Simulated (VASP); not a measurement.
# Settings for ZnS: deformation potentials

ZnS, F-43m (no. 216), 2 atoms in the cell. PBEsol, deformation potentials by finite strains; PAW potentials Zn, S (PBE set). VASP 6.6.1.

Wanted: gap deformation potential per relative change of volume within 0.05 eV; valence deformation potential b within 0.03 eV.

Strains: hydrostatic, tetragonal.

The series start from Step (strain, or relative change of volume): 0.01; Cutoff ENCUT (eV): 360; Mesh of the SCF: 7x7x7; SCF threshold EDIFF (eV): 1e-8; PREC: Accurate. Each series keeps the choices made before it, and each single choice may use up half of a tolerance. Times cover all steps of a run.

## Step (strain, or relative change of volume)

| Step (strain, or relative change of volume) | Gap deformation potential per relative change of volume (eV) | Valence deformation potential b (eV) | Time (s) |
|---|---|---|---|
| 0.04 | -4.375 | -1.205 | 103 |
| 0.02 | -4.377 | -1.202 | 101 |
| 0.01 | -4.375 | -1.202 | 104 |
| 0.005 (reference) | -4.370 | -1.203 | 104 |

Chosen: 0.04, the loosest value from which every tighter one stays within half of the tolerance.

## Cutoff ENCUT (eV)

| Cutoff ENCUT (eV) | Gap deformation potential per relative change of volume (eV) | Valence deformation potential b (eV) | Time (s) |
|---|---|---|---|
| 190 | -3.884 | -1.140 | 101 |
| 230 | -4.331 | -1.226 | 100 |
| 270 | -4.328 | -1.205 | 103 |
| 360 | -4.375 | -1.205 | 103 |
| 440 (reference) | -4.375 | -1.206 | 116 |

Chosen: 360.

## Mesh of the SCF

| Mesh of the SCF | Gap deformation potential per relative change of volume (eV) | Valence deformation potential b (eV) | Time (s) |
|---|---|---|---|
| 3x3x3 | -4.421 | -1.223 | 94 |
| 4x4x4 | -4.385 | -1.212 | 97 |
| 5x5x5 | -4.377 | -1.208 | 97 |
| 7x7x7 | -4.375 | -1.205 | 103 |
| 10x10x10 (reference) | -4.375 | -1.205 | 117 |

Chosen: 4x4x4.

## SCF threshold EDIFF (eV)

| SCF threshold EDIFF (eV) | Gap deformation potential per relative change of volume (eV) | Valence deformation potential b (eV) | Time (s) |
|---|---|---|---|
| 0.0001 | -4.389 | -1.211 | 94 |
| 1e-5 | -4.385 | -1.212 | 96 |
| 1e-6 | -4.388 | -1.212 | 97 |
| 1e-8 (reference) | -4.385 | -1.212 | 97 |

Chosen: 0.0001.

## PREC

| PREC | Gap deformation potential per relative change of volume (eV) | Valence deformation potential b (eV) | Time (s) |
|---|---|---|---|
| Accurate | -4.389 | -1.211 | 94 |
| Normal | -4.389 | -1.212 | 94 |

Chosen: Accurate; no other choice that stays within half of the tolerance saves 30 % of the time.

## All choices together

| Input | Gap deformation potential per relative change of volume (eV) | Valence deformation potential b (eV) | Time (s) |
|---|---|---|---|
| default ENCUT, PREC, EDIFF and LASPH (naive) | -4.415 | -1.207 | 92 |
| chosen settings | -4.389 | -1.211 | 94 |
| reference settings throughout | -4.360 | -1.207 | 149 |

The tolerance is met.

## The input

INCAR.step1:
```
SYSTEM = ZnS
PREC     = Accurate       ! precision mode
ENCUT    = 360            ! plane-wave cutoff, eV
EDIFF    = 1E-8           ! SCF threshold, eV
LREAL    = .False.        ! projectors in reciprocal space
LASPH    = .True.         ! aspherical terms in the spheres
LWAVE    = .False.        ! write WAVECAR
LCHARG   = .False.        ! write CHGCAR
ALGO     = Normal         ! electronic algorithm
NELM     = 100            ! most SCF steps
ISMEAR   = 0              ! smearing method
SIGMA    = 0.01           ! smearing width, eV
EFERMI   = MIDGAP       
GGA      = PS             ! functional
IBRION   = 2              ! ionic algorithm
ISIF     = 3              ! what is computed and relaxed
NSW      = 60             ! ionic steps
EDIFFG   = -0.001         ! ionic threshold
```

INCAR.step2, as INCAR.step1 but for:
```
- IBRION = 2
- ISIF = 3
- NSW = 60
- EDIFFG = -0.001
+ ISYM = 0
+ NBANDS = 17
```

INCAR.step3, as INCAR.step2 but for:
```
- EDIFF = 1E-8
- ISYM = 0
+ EDIFF = 1E-4
+ ICORELEVEL = 1
```

KPOINTS.step1:
```
k-points
0
Gamma
  10 10 10
```

KPOINTS.step2:
```
k-points
0
Gamma
  12 12 12
```

KPOINTS.step3:
```
Automatic mesh
0
Gamma
  4 4 4
  0 0 0
```

KPOINTS_OPT:
```
Gamma, valence top, conduction bottom
3
Reciprocal
 0.0000000000  0.0000000000  0.0000000000 1
 0.0000000000  0.0000000000  0.0000000000 1
 0.0000000000  0.0000000000  0.0000000000 1
```

POSCAR.step1:
```
ZnS
1.0
    0.0000000000      2.7020000000      2.7020000000
    2.7020000000      0.0000000000      2.7020000000
    2.7020000000      2.7020000000      0.0000000000
Zn S
1 1
Direct
    0.7500000000      0.7500000000      0.7500000000
    0.0000000000      0.0000000000      0.0000000000
```

POSCAR.step2:
```
Zn S
 1.0000000000000000
    -0.0000000000000000    2.6771947529094113    2.6771947529094113
     2.6771947529094113    0.0000000000000000    2.6771947529094113
     2.6771947529094113    2.6771947529094113    0.0000000000000000
 Zn  S
   1   1
Direct
  0.7500000000000000  0.7500000000000000  0.7500000000000000
  0.0000000000000000  0.0000000000000000 -0.0000000000000000
```

POSCAR.step3:
```
Zn S
 1.0000000000000000
    -0.0000000000000000    2.6417357415965013    2.6417357415965013
     2.6417357415965013    0.0000000000000000    2.6417357415965013
     2.6417357415965013    2.6417357415965013    0.0000000000000000
 Zn  S
   1   1
Direct
  0.7500000000000000  0.7500000000000000  0.7500000000000000
  0.0000000000000000  0.0000000000000000 -0.0000000000000000
```

POSCAR.step4:
```
Zn S
 1.0000000000000000
    -0.0000000000000000    2.7131297170072610    2.7131297170072610
     2.7131297170072610    0.0000000000000000    2.7131297170072610
     2.7131297170072610    2.7131297170072610    0.0000000000000000
 Zn  S
   1   1
Direct
  0.7500000000000002  0.7500000000000002  0.7499999999999996
  0.0000000000000000  0.0000000000000000 -0.0000000000000000
```

POSCAR.step5:
```
Zn S
 1.0000000000000000
     0.0000000000000000    2.7128906829482036    2.6058028928318273
     2.7128906829482036    0.0000000000000000    2.6058028928318273
     2.7128906829482036    2.7128906829482036    0.0000000000000000
 Zn  S
   1   1
Direct
  0.7499999999999999  0.7499999999999999  0.7500000000000002
  0.0000000000000000  0.0000000000000000 -0.0000000000000000
```

POSCAR.step6:
```
Zn S
 1.0000000000000000
     0.0000000000000000    2.6414988228706191    2.7485866129869954
     2.6414988228706191    0.0000000000000000    2.7485866129869954
     2.6414988228706191    2.6414988228706191    0.0000000000000000
 Zn  S
   1   1
Direct
  0.7500000000000000  0.7500000000000000  0.7500000000000000
  0.0000000000000000 -0.0000000000000000  0.0000000000000000
```

Commands (each step's output is kept before the next begins):
```
cat potpaw_PBE.64/Zn/POTCAR potpaw_PBE.64/S/POTCAR > POTCAR
cp INCAR.step1 INCAR
cp KPOINTS.step1 KPOINTS
cp POSCAR.step1 POSCAR
mpirun -np 2 vasp_std > vasp.out
cp CONTCAR POSCAR
cp INCAR.step2 INCAR
cp KPOINTS.step2 KPOINTS
cp POSCAR.step2 POSCAR
mpirun -np 2 vasp_std > vasp.out
cp INCAR.step3 INCAR
cp KPOINTS.step3 KPOINTS
cp POSCAR.step3 POSCAR
mpirun -np 2 vasp_std > vasp.out
cp POSCAR.step4 POSCAR
mpirun -np 2 vasp_std > vasp.out
cp POSCAR.step5 POSCAR
mpirun -np 2 vasp_std > vasp.out
cp POSCAR.step6 POSCAR
mpirun -np 2 vasp_std > vasp.out
```

Limits: Shifts of single edges take the deepest core levels as the reference, which a strain moves a little too.

The chosen input took VASP 6.6.1 94 s on 2 cores (Intel Xeon 6975P-C (Granite Rapids)), a shared host.

## An input that fails: strain step below the numerical noise

It runs to its end, but against the unchanged starting input it is off by 3.125 eV in the gap deformation potential per relative change of volume, 0.465 eV in the valence deformation potential b.

Step (strain; for the hydrostatic kind the relative change of volume): 0.01 becomes 2e-5.

Changes against the starting input:
```
(POSCAR.step3)
-    -0.0000000000000000    2.6682856271917648    2.6682856271917648
-     2.6682856271917648    0.0000000000000000    2.6682856271917648
-     2.6682856271917648    2.6682856271917648    0.0000000000000000
+    -0.0000000000000000    2.6771769050038849    2.6771769050038849
+     2.6771769050038849    0.0000000000000000    2.6771769050038849
+     2.6771769050038849    2.6771769050038849    0.0000000000000000
-  0.7500000000000000  0.7500000000000000  0.7499999999999997
+  0.7499999999999999  0.7499999999999999  0.7499999999999999
(POSCAR.step4)
-    -0.0000000000000000    2.6861336252629662    2.6861336252629662
-     2.6861336252629662    0.0000000000000000    2.6861336252629662
-     2.6861336252629662    2.6861336252629662    0.0000000000000000
+    -0.0000000000000000    2.6772126009339239    2.6772126009339239
+     2.6772126009339239    0.0000000000000000    2.6772126009339239
+     2.6772126009339239    2.6772126009339239    0.0000000000000000
-  0.7500000000000000  0.7500000000000000  0.7500000000000000
+  0.7500000000000002  0.7500000000000002  0.7499999999999996
(POSCAR.step5)
-     0.0000000000000000    2.6861187354191096    2.6593467878900152
-     2.6861187354191096    0.0000000000000000    2.6593467878900152
-     2.6861187354191096    2.6861187354191096    0.0000000000000000
+     0.0000000000000000    2.6772126008744310    2.6771590569793724
+     2.6772126008744310    0.0000000000000000    2.6771590569793724
+     2.6772126008744310    2.6772126008744310    0.0000000000000000
-  0.7500000000000000  0.7500000000000000  0.7500000000000001
+  0.7500000000000002  0.7500000000000002  0.7499999999999997
(POSCAR.step6)
-     0.0000000000000000    2.6682707703997135    2.6950427179288070
-     2.6682707703997135    0.0000000000000000    2.6950427179288070
-     2.6682707703997135    2.6682707703997135    0.0000000000000000
+     0.0000000000000000    2.6771769049443916    2.6772304488394503
+     2.6771769049443916    0.0000000000000000    2.6772304488394503
+     2.6771769049443916    2.6771769049443916    0.0000000000000000
-  0.7500000000000001  0.7500000000000001  0.7499999999999998
+  0.7500000000000000  0.7499999999999999  0.7499999999999998
```
